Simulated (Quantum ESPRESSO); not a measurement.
# LiHg (Pm-3m) in Quantum ESPRESSO: reference runs, part 2 of 2

Quantum ESPRESSO 7.5. Earlier steps stand in the parts before.

### Step 7. Single point, PBE, 17.76 Å³/atom

File pw.in:

```
&CONTROL
  calculation = 'scf'
  prefix = 'pwscf'
  outdir = './tmp'
  pseudo_dir = './pseudo'
  tprnfor = .true.
  tstress = .true.
  disk_io = 'nowf'
/
&SYSTEM
  ibrav = 0
  nat = 2
  ntyp = 2
  ecutwfc = 60
  ecutrho = 440
  nbnd = 18
  occupations = 'smearing'
  smearing = 'fd'
  degauss = 0.00367493
/
&ELECTRONS
  conv_thr = 4d-10
  electron_maxstep = 120
  mixing_beta = 0.5
/
ATOMIC_SPECIES
Hg   200.5920 Hg_ONCV_PBE-1.0.oncvpsp.upf
Li     6.9400 li_pbe_v1.4.uspp.F.UPF
CELL_PARAMETERS angstrom
   3.2870000000    0.0000000000    0.0000000000
   0.0000000000    3.2870000000    0.0000000000
   0.0000000000    0.0000000000    3.2870000000
ATOMIC_POSITIONS crystal
Hg     0.5000000000    0.5000000000    0.5000000000
Li     0.0000000000    0.0000000000    0.0000000000
K_POINTS automatic
8 8 8 0 0 0
```

Potentials or basis: SSSP 1.3 efficiency PBE.

Launch:

```console
$ OMP_NUM_THREADS=1 pw.x -in pw.in > pw.out
```

pw.out:

```text
This program is part of the open-source Quantum ESPRESSO suite
     for quantum simulation of materials; please cite
[... 9 lines left out ...]
     --------------------
     sticks:   dense  smooth     PW     G-vecs:    dense   smooth      PW
     Sum        1353     749    225                37529    15155    2553

     Using Slab Decomposition

     bravais-lattice index     =            0
     lattice parameter (alat)  =       6.2115  a.u.
     unit-cell volume          =     239.6601 (a.u.)^3
     number of atoms/cell      =            2
     number of atomic types    =            2
     number of electrons       =        23.00
     number of Kohn-Sham states=           18
     kinetic-energy cutoff     =      60.0000  Ry
     charge density cutoff     =     440.0000  Ry
     scf convergence threshold =      4.0E-10
     mixing beta               =       0.5000
     number of iterations used =            8  plain     mixing
     Exchange-correlation=  SLA  PW   PBX  PBC
                           (   1   4   3   4   0   0   0)

     celldm(1)=   6.211530  celldm(2)=   0.000000  celldm(3)=   0.000000
     celldm(4)=   0.000000  celldm(5)=   0.000000  celldm(6)=   0.000000

     crystal axes: (cart. coord. in units of alat)
               a(1) = (   1.000000   0.000000   0.000000 )
               a(2) = (   0.000000   1.000000   0.000000 )
               a(3) = (   0.000000   0.000000   1.000000 )

     reciprocal axes: (cart. coord. in units 2 pi/alat)
               b(1) = (  1.000000  0.000000  0.000000 )
               b(2) = (  0.000000  1.000000  0.000000 )
               b(3) = (  0.000000  0.000000  1.000000 )

     PseudoPot. # 1 for Hg read from file:
     Hg_ONCV_PBE-1.0.oncvpsp.upf
     Pseudo is Norm-conserving, Zval = 20.0
     Generated using ONCVPSP code by D. R. Hamann
     Using radial grid of 1262 points,  8 beta functions with:
                l(1) =   0
                l(2) =   0
                l(3) =   1
                l(4) =   1
                l(5) =   2
                l(6) =   2
                l(7) =   3
                l(8) =   3

     PseudoPot. # 2 for Li read from file:
     li_pbe_v1.4.uspp.F.UPF
     Pseudo is Ultrasoft, Zval =  3.0
     Generated by new atomic code, or converted to UPF format
     Using radial grid of  751 points,  5 beta functions with:
                l(1) =   0
                l(2) =   0
                l(3) =   0
                l(4) =   1
                l(5) =   1
     Q(r) pseudized with 10 coefficients,  rinner =    1.150   1.150   1.150

     atomic species   valence    mass     pseudopotential
     Hg               20.00   200.59200     Hg( 1.00)
     Li                3.00     6.94000     Li( 1.00)

     48 Sym. Ops., with inversion, found

   Cartesian axes

     site n.     atom                  positions (alat units)
         1        Hg     tau(   1) = (   0.5000000   0.5000000   0.5000000  )
         2        Li     tau(   2) = (   0.0000000   0.0000000   0.0000000  )

     number of k points=    35  Fermi-Dirac smearing, width (Ry)=  0.0037
                       cart. coord. in units 2pi/alat
        k(    1) = (   0.0000000   0.0000000   0.0000000), wk =   0.0039062
        k(    2) = (   0.0000000   0.0000000   0.1250000), wk =   0.0234375
        k(    3) = (   0.0000000   0.0000000   0.2500000), wk =   0.0234375
        k(    4) = (   0.0000000   0.0000000   0.3750000), wk =   0.0234375
        k(    5) = (   0.0000000   0.0000000  -0.5000000), wk =   0.0117188
        k(    6) = (   0.0000000   0.1250000   0.1250000), wk =   0.0468750
[... 27 lines left out ...]
        k(   34) = (   0.3750000  -0.5000000  -0.5000000), wk =   0.0234375
        k(   35) = (  -0.5000000  -0.5000000  -0.5000000), wk =   0.0039062

     Dense  grid:    37529 G-vectors     FFT dimensions: (  45,  45,  45)

     Smooth grid:    15155 G-vectors     FFT dimensions: (  32,  32,  32)

     Initial potential from superposition of free atoms

     starting charge      22.5492, renormalised to      23.0000
     Starting wfcs are   15 randomized atomic wfcs +    3 random wfcs

     Self-consistent Calculation

     iteration #  1     ecut=    60.00 Ry     beta= 0.50
     Davidson diagonalization with overlap
     ethr =  1.00E-02,  avg # of iterations =  5.5

     total energy              =    -324.45121618 Ry
     estimated scf accuracy    <       0.63290008 Ry

     iteration #  2     ecut=    60.00 Ry     beta= 0.50
     Davidson diagonalization with overlap
     ethr =  2.75E-03,  avg # of iterations =  2.2
[... 71 lines left out ...]
     total energy              =    -324.66818113 Ry
     estimated scf accuracy    <          2.7E-09 Ry

     iteration # 13     ecut=    60.00 Ry     beta= 0.50
     Davidson diagonalization with overlap
     ethr =  1.16E-11,  avg # of iterations =  2.0

     End of self-consistent calculation

          k = 0.0000 0.0000 0.0000 (  1863 PWs)   bands (ev):

  -104.2898 -52.5928 -52.5928 -52.5928 -35.1197   2.9873   3.2919   3.2919
     4.4793   4.4793   4.4793  16.3761  16.3761  16.3761  21.4949  21.4949
    22.5010  29.5051

          k = 0.0000 0.0000 0.1250 (  1879 PWs)   bands (ev):

  -104.2898 -52.5948 -52.5926 -52.5926 -35.1192   3.1374   3.3097   3.4566
     4.4117   4.4117   4.4852  14.9619  16.7037  16.7037  21.4551  22.0732
    23.4034  27.9960
[... 67 lines left out ...]
          k = 0.0000 0.3750-0.5000 (  1884 PWs)   bands (ev):

  -104.2894 -52.6057 -52.6035 -52.5910 -35.1141   3.4455   3.5535   4.1236
     4.1906   4.7166   8.0321   9.9485  12.1808  16.9349  21.3834  23.3640
    23.4460  23.4540

          k = 0.0000-0.5000-0.5000 (  1924 PWs)   bands (ev):

  -104.2893 -52.6056 -52.6056 -52.5908 -35.1138   3.3590   3.5809   4.1371
     4.1371   4.9238   9.4089  10.1632  10.1632  16.5834  21.3989  23.2963
    23.2963  24.4371

          k = 0.1250 0.1250 0.1250 (  1881 PWs)   bands (ev):

  -104.2897 -52.5945 -52.5945 -52.5945 -35.1183   3.4771   3.4771   3.6008
     4.3548   4.3548   4.3554  15.2505  15.2505  16.0733  23.0824  23.3397
    23.3397  25.8513
[... 43 lines left out ...]
          k = 0.1250 0.3750-0.5000 (  1874 PWs)   bands (ev):

  -104.2893 -52.6056 -52.6034 -52.5930 -35.1137   3.4525   3.7379   3.9980
     4.0709   4.7330   8.2301  10.2764  12.4745  16.9042  20.5697  20.7483
    22.5452  23.7993

          k = 0.1250-0.5000-0.5000 (  1868 PWs)   bands (ev):

  -104.2893 -52.6054 -52.6054 -52.5929 -35.1133   3.3654   3.7687   4.0101
     4.0101   4.9275   9.5553  10.5203  10.5203  16.5558  21.0202  21.9433
    21.9433  22.1864

          k = 0.2500 0.2500 0.2500 (  1875 PWs)   bands (ev):

  -104.2895 -52.5987 -52.5987 -52.5987 -35.1151   3.8896   3.9085   3.9085
     4.0888   4.0888   5.6863  13.9119  13.9119  15.3163  21.3062  21.3062
    21.3571  26.4594
[... 19 lines left out ...]
          k = 0.2500 0.3750-0.5000 (  1872 PWs)   bands (ev):

  -104.2893 -52.6052 -52.6030 -52.5978 -35.1127   3.4695   3.7264   3.8014
     4.2139   4.7637   8.8331  11.1278  13.3145  16.8163  17.4377  19.4594
    21.0382  21.4047

          k = 0.2500-0.5000-0.5000 (  1876 PWs)   bands (ev):

  -104.2892 -52.6050 -52.6050 -52.5977 -35.1123   3.3806   3.7354   3.7354
     4.2415   4.9362  10.0557  11.4743  11.4743  16.4895  18.7518  19.6752
    19.6752  20.2882

          k = 0.3750 0.3750 0.3750 (  1863 PWs)   bands (ev):

  -104.2892 -52.6028 -52.6028 -52.6028 -35.1121   3.5553   3.5807   3.5807
     4.6436   4.6436   8.9353  13.4817  13.4817  14.4945  17.9160  17.9160
    19.4800  20.8653

          k = 0.3750 0.3750-0.5000 (  1876 PWs)   bands (ev):

  -104.2892 -52.6048 -52.6027 -52.6027 -35.1117   3.4800   3.4946   3.5800
     4.6514   4.8254   9.9202  12.1799  14.4653  14.6814  16.6431  18.1182
    18.9976  20.0299

          k = 0.3750-0.5000-0.5000 (  1868 PWs)   bands (ev):

  -104.2891 -52.6047 -52.6047 -52.6025 -35.1113   3.3960   3.4945   3.4945
     4.7383   4.9450  11.0720  12.7643  12.7643  15.6400  16.4237  17.5593
    17.5593  19.7085

          k =-0.5000-0.5000-0.5000 (  1856 PWs)   bands (ev):

  -104.2891 -52.6045 -52.6045 -52.6045 -35.1108   3.4024   3.4024   3.4024
     4.9487   4.9487  12.3054  13.6519  13.6519  13.6519  16.3967  16.3967
    16.3967  19.4975

     the Fermi energy is    11.1071 ev

!    total energy              =    -324.66818113 Ry
     estimated scf accuracy    <          8.9E-13 Ry
     smearing contrib. (-TS)   =      -0.00083848 Ry
     internal energy E=F+TS    =    -324.66734266 Ry

     The total energy is F=E-TS. E is the sum of the following terms:
     one-electron contribution =    -184.12997011 Ry
     hartree contribution      =      92.68287183 Ry
     xc contribution           =     -30.90502868 Ry
     ewald contribution        =    -202.31521569 Ry

     convergence has been achieved in  13 iterations

     Forces acting on atoms (cartesian axes, Ry/au):

     atom    1 type  1   force =     0.00000000    0.00000000    0.00000000
     atom    2 type  2   force =     0.00000000    0.00000000    0.00000000

     Total force =     0.000000     Total SCF correction =     0.000000

     Computing stress (Cartesian axis) and pressure

          total   stress  (Ry/bohr**3)                   (kbar)     P=       18.34
   0.00012468   0.00000000   0.00000000           18.34        0.00        0.00
   0.00000000   0.00012468   0.00000000            0.00       18.34        0.00
   0.00000000   0.00000000   0.00012468            0.00        0.00       18.34

=------------------------------------------------------------------------------=
   JOB DONE.
=------------------------------------------------------------------------------=
```

It took 19 s on 1 thread of Arm Neoverse V1, shared host; peak memory 0.12 GiB.

What came out:

```yaml
Free_energy: -4417.3356 eV
Pressure: 1.8 GPa
Band_gap_on_the_k_mesh: none (metal or under the smearing width)
```

### Step 8. Single point, PBE, 18.11 Å³/atom

Changes to pw.in since step 7:

```diff
@@ -29,5 +29,5 @@
 CELL_PARAMETERS angstrom
-   3.2870000000    0.0000000000    0.0000000000
-   0.0000000000    3.2870000000    0.0000000000
-   0.0000000000    0.0000000000    3.2870000000
+   3.3087688463    0.0000000000    0.0000000000
+   0.0000000000    3.3087688463    0.0000000000
+   0.0000000000    0.0000000000    3.3087688463
 ATOMIC_POSITIONS crystal
```

Launch:

```console
$ OMP_NUM_THREADS=1 pw.x -in pw.in > pw.out
```

Wall time 19 s (1 thread of Arm Neoverse V1, shared host); peak memory 0.11 GiB.

It converged, with:

```
Free energy            : -4417.3425 eV
Pressure               : 1.1 GPa
Band gap on the k mesh : none (metal or under the smearing width)
```

### Step 9. Single point, PBE, 18.47 Å³/atom

Changes to pw.in since step 8:

```diff
@@ -29,5 +29,5 @@
 CELL_PARAMETERS angstrom
-   3.3087688463    0.0000000000    0.0000000000
-   0.0000000000    3.3087688463    0.0000000000
-   0.0000000000    0.0000000000    3.3087688463
+   3.3302549604    0.0000000000    0.0000000000
+   0.0000000000    3.3302549604    0.0000000000
+   0.0000000000    0.0000000000    3.3302549604
 ATOMIC_POSITIONS crystal
```

Potentials or basis: SSSP 1.3 efficiency PBE.

Launch:

```console
$ OMP_NUM_THREADS=1 pw.x -in pw.in > pw.out
```

Run time: 20 s. Hardware: 1 thread of Arm Neoverse V1, shared host; peak memory 0.12 GiB.

It converged, with:

```yaml
Free_energy: -4417.3464 eV
Pressure: 0.5 GPa
Band_gap_on_the_k_mesh: none (metal or under the smearing width)
```

### Step 10. Single point, PBE, 18.82 Å³/atom

Changes to pw.in since step 9:

```diff
@@ -29,5 +29,5 @@
 CELL_PARAMETERS angstrom
-   3.3302549604    0.0000000000    0.0000000000
-   0.0000000000    3.3302549604    0.0000000000
-   0.0000000000    0.0000000000    3.3302549604
+   3.3514673473    0.0000000000    0.0000000000
+   0.0000000000    3.3514673473    0.0000000000
+   0.0000000000    0.0000000000    3.3514673473
 ATOMIC_POSITIONS crystal
```

Launch:

```console
$ OMP_NUM_THREADS=1 pw.x -in pw.in > pw.out
```

Run time: 21 s. Hardware: 1 thread of Arm Neoverse V1, shared host; peak memory 0.12 GiB.

The run converged. Its results:

```
Free energy            : -4417.3473 eV
Pressure               : -0.2 GPa
Band gap on the k mesh : none (metal or under the smearing width)
```

### Step 11. Equation of state, PBE

Potentials or basis: SSSP 1.3 efficiency PBE.

This step only gathers the single runs of the series.

Results:

| Quantity | Value |
| --- | --- |
| Equilibrium volume | 18.79 Å³/atom (rough: see the caveat) |
| Bulk modulus | 30 GPa (rough) |

Energy against volume, from the lowest point:
| volume (Å³/atom) | energy (meV/atom) |
| --- | --- |
| 16.692 | 26.67 |
| 17.047 | 17.65 |
| 17.402 | 10.84 |
| 17.757 | 5.82 |
| 18.112 | 2.38 |
| 18.467 | 0.46 |
| 18.822 | 0.00 |

Caveat: the minimum lies near or beyond the end of the volumes run. The run has no spin-orbit coupling, so splittings on Hg are missing.

### Step 12. Summary

| task | cell | gap on the mesh (eV) | pressure (GPa) |
| --- | --- | --- | --- |
| single point | as given | none | 1.8 |
| single point | atoms moved at random, drawn with an rms of 0.05 Å | none | 2.1 |
| equation of state | as given | - | - |

Alike in all rows: level PBE; potentials or basis SSSP 1.3 efficiency PBE; no spin polarisation; k mesh 8 × 8 × 8; cutoff (eV) 816; smearing fermi-dirac 0.05 eV.

Caveats: the minimum lies near or beyond the end of the volumes run (some runs).

Total energies depend on the potentials used, so only differences within one code and one set of settings carry meaning.
